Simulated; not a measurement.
**MoSe2: a single-point run**

Aim: a sound single-point run of MoSe2. The structure is shown as the input types it.

Computed with an electronic-structure code (density functional or hybrid calculation with the settings of its input, plane waves, unless a step's input says otherwise).

1 further run of the same task is left out (it didn't finish).

## Step 1: Starting point

The structure is hexagonal, space group P6_3/mmc (No. 194). Conventional cell: a = 3.305 Å, b = 3.305 Å, c = 13.094 Å, α = 90.00°, β = 90.00°, γ = 120.00°. Mo (site symmetry -6m2) has 6 Se at 2.53 Å as nearest neighbours. Se (site symmetry 3m) is surrounded by 3 Mo at 2.53 Å.

Coordinates:

```cif
data_structure
_symmetry_space_group_name_H-M 'P6_3/mmc'
_symmetry_Int_Tables_number 194
_cell_length_a 3.3053
_cell_length_b 3.3053
_cell_length_c 13.0937
_cell_angle_alpha 90.000
_cell_angle_beta 90.000
_cell_angle_gamma 120.000
_cell_volume 123.89
loop_
_atom_site_label
_atom_site_type_symbol
_atom_site_symmetry_multiplicity
_atom_site_Wyckoff_symbol
_atom_site_fract_x
_atom_site_fract_y
_atom_site_fract_z
_atom_site_occupancy
Mo1 Mo 2 d 0.66667 0.33333 0.25000 1
Se1 Se 4 f 0.33333 0.66667 0.37658 1
```

## Step 2: The calculation

input.yaml reads:

```yaml
crystal:
  lattice:
    - [3.3053475381, 0.0, 0.0]
    - [-1.6526737691, 2.8625149363, 0.0]
    - [0.0, 0.0, 13.0937177876]
  atoms:
    - { symbol: Mo, position: [0.6666666667, 0.3333333333, 0.2500065386] }
    - { symbol: Mo, position: [0.3333333333, 0.6666666667, 0.7499934614] }
    - { symbol: Se, position: [0.3333333333, 0.6666666667, 0.3765838742] }
    - { symbol: Se, position: [0.6666666667, 0.3333333333, 0.8765710153] }
    - { symbol: Se, position: [0.3333333333, 0.6666666667, 0.1234289847] }
    - { symbol: Se, position: [0.6666666667, 0.3333333333, 0.6234161258] }
kpoints:
  mp_grid: { grid: [6, 6, 2] }
hamiltonian:
  xc: { exchange: pbe, correlation: pbe, exx: { coeff: -0.2, omega: 0.1 } }
scf:
  occupations: { method: fixed }
  n_extra_bands: 5
output:
  forces: true
  stress: true
  eigenvalues: true
```

Started as:

```bash
$ dft run input.yaml --threads 4 --pin off --max-ram 4608MiB --backend cpu --events-out ev --progress --plain --runs-dir out
```

The program printed:

```text
Error: invalid value for `hamiltonian.xc.exx.coeff`: must be finite and in (0, 1]; got -0.2
```

Run time: 0.03 s. Hardware: 4 threads of Arm Neoverse N1, shared host; peak memory 0.031 GiB.

## Step 3: Reading the log

The program refused the input before any cycle. It says: «invalid value for `hamiltonian.xc.exx.coeff`: must be finite and in (0, 1]; got -0.2»

In the input, hamiltonian.xc.exx.coeff is -0.2. A value lies outside the range that the key allows.

Fix: set hamiltonian.xc.exx.coeff to 0.3.

## Step 4: Again, with the input mended

Changes to input.yaml since step 2:

```diff
@@ -15,3 +15,3 @@
 hamiltonian:
-  xc: { exchange: pbe, correlation: pbe, exx: { coeff: -0.2, omega: 0.1 } }
+  xc: { exchange: pbe, correlation: pbe, exx: { coeff: 0.3, omega: 0.1 } }
 scf:
```

Started as:

```bash
$ dft run input.yaml --threads 4 --pin off --max-ram 4608MiB --backend cpu --events-out ev --progress --plain --runs-dir out
```

From the output:

```text
[...]
Basis set: ecut = 420 eV, 2491 PW (Γ), exchange–correlation on 48×48×180 points (8 copies of the dense FFT grid, shifted against one another)
[...]
k-points: 14 of 72
[...]
SCF iter   1: F=—  HF=-31792.381049 eV  |F-HF|=—  |Δ(HF+E_count)|=         —  Δρ=5.09e-3  dr2=1.49e-2  ethr=1.77e-3  ⟨swp⟩=5.2  Hψ=2806  notcnv=0
preconditioner: auto → none  [insulator: Δε(μ)=0.918 eV  Ē_g=7.255 eV  n_scr=40 (ndim 8)  ℏωp=20.0 eV  f_vac=0.057]
SCF iter   2: F=—  HF=-31792.396352 eV  |F-HF|=—  |Δ(HF+E_count)|=   1.53e-2  Δρ=4.40e-3  dr2=5.80e-2  ethr=1.62e-5  ⟨swp⟩=4.3  Hψ=2033  notcnv=0  defer=1
[...]
SCF iter   3: F=—  HF=-31804.398882 eV  |F-HF|=—  |Δ(HF+E_count)|=  5.93e-10  Δρ=1.69e-6  dr2=6.71e-9  ethr=6.43e-12  ⟨swp⟩=3.6  Hψ=1869  notcnv=0
SCF iter   4: F=-31804.398882 eV  HF=-31804.398882 eV  |F-HF|=9.46e-11  |Δ(HF+E_count)|=   1.65e-9  Δρ=6.24e-7  dr2=1.61e-10  ethr=6.43e-12  ⟨swp⟩=3.6  Hψ=1699  notcnv=0
[...]
Free energy (F): -31804.398882 eV
[...]
E sigma→0 (E₀):  -31804.398882 eV
Fermi energy:    11.379826 eV
[...]
  P = ⅓ Tr σ = -3.0050 GPa (-30.050 kbar)
[...]
```

Wall time 78 s (4 threads of Arm Neoverse N1, shared host); peak memory 2.6 GiB.

## Step 5: Outcome

| quantity | value |
| --- | --- |
| first try | refused |
| cause | value out of range |
| second try | converged, 24 SCF cycles |
| energy (zero set by the potentials) | -31804.3989 eV |
| pressure | -3.01 GPa |
| gap on the mesh | 1.89 eV |
| largest force | 0.485 eV/Å |

In words: The mended input goes through in 24 SCF cycles. The largest force in the second run is 0.485 eV/Å, so the atoms are not at their relaxed places.
